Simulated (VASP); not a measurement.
Here is a VASP 6.6.1 calculation.

Contents of INCAR:

```
PREC = Accurate
ENCUT = 520
EDIFF = 1E-6
ISMEAR = 0
SIGMA = 0.02
LREAL = False
LASPH = True
NELM = 100
ALGO = Normal
ISIF = 2
LWAVE = False
LCHARG = False
GGA = PE
NBANDS = 26
```

The input KPOINTS:

```
Automatic mesh
0
Gamma
  6 6 6
```

The input POSCAR:

```
InGaAs2
1.0
    4.1345861757      0.0000000000      0.0000000000
    0.0000000000      4.1345861757      0.0000000000
    0.0000000000      0.0000000000      5.6556935928
In Ga As
1 1 2
Direct
    0.0000000000      0.0000000000      0.5000000000
    0.5000000000      0.5000000000      0.0000000000
    0.5000000000      0.0000000000      0.7091753331
    0.0000000000      0.5000000000      0.2908246669
```

Potentials or basis: VASP PAW PBE potentials, release 64 (In_d, Ga_d, As).

Run with:

```bash
$ cat potpaw_PBE.64/In_d/POTCAR potpaw_PBE.64/Ga_d/POTCAR potpaw_PBE.64/As/POTCAR > POTCAR
$ mpirun -np 1 vasp_std > vasp.out
```

Q: Estimate the band gap on the k mesh.

A: 0.16 eV, direct.

Q: Predict the largest force.

A: 4.441 eV/Å.

Q: Estimate the pressure.

A: 12.3 GPa.

Forces on the atoms (eV/Å):
```
In   0.000  0.000  0.000
Ga   0.000  0.000  0.000
As   0.000  0.000  4.441
As   0.000  0.000 -4.441
```

Caveat: spin-orbit coupling is left out, which moves the levels of the heavy elements; forces of over 1 eV/Å show positions far from the minimum, so gaps and moduli don't describe the material at rest. A k mesh can miss the band edges.

Cost: the PBE single point behind this (4 atoms in its input) took 49 s on one MPI rank of AMD EPYC 9R45 (Zen 5). The host was shared, so the time is rough.
